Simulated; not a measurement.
Zn:

```
CELL_PARAMETERS angstrom
0.00000 1.96478 1.96478
1.96478 0.00000 1.96478
1.96478 1.96478 0.00000
ATOMIC_POSITIONS crystal
Zn 0.00000 0.00000 0.00000
```

This isn't the form of Zn at room conditions, which is hcp.

Base run:

```yaml
Program: an electronic-structure code
Functional: LDA
Potentials_or_basis: all-electron LAPW, scalar-relativistic
Cutoff: 240 eV (chosen from the basis error)
Basis_error_allowed: 0.001 eV/atom
k_mesh: 12 × 12 × 12
Occupations: fermi-dirac, width 0.05 eV
Spin: no spin polarisation
```

Its results: pressure -8.5 GPa.

Problem. After a change of settings the same cell gave: pressure -4.6 GPa. Which change was it?
A. occupations from fermi-dirac, width 0.05 eV to methfessel-paxton, width 0.1 eV
B. functional from LDA to r2SCAN
C. functional from LDA to RPBE; occupations from fermi-dirac, width 0.05 eV to gaussian, width 0.1 eV

Solution. B.

Timing: 7 timed runs behind this needed 3.5 to 8 s of wall time each (median 3.8 s), on one thread of Arm Neoverse V1 or Arm Neoverse V2. The hosts were shared with other jobs. The program was a development build.
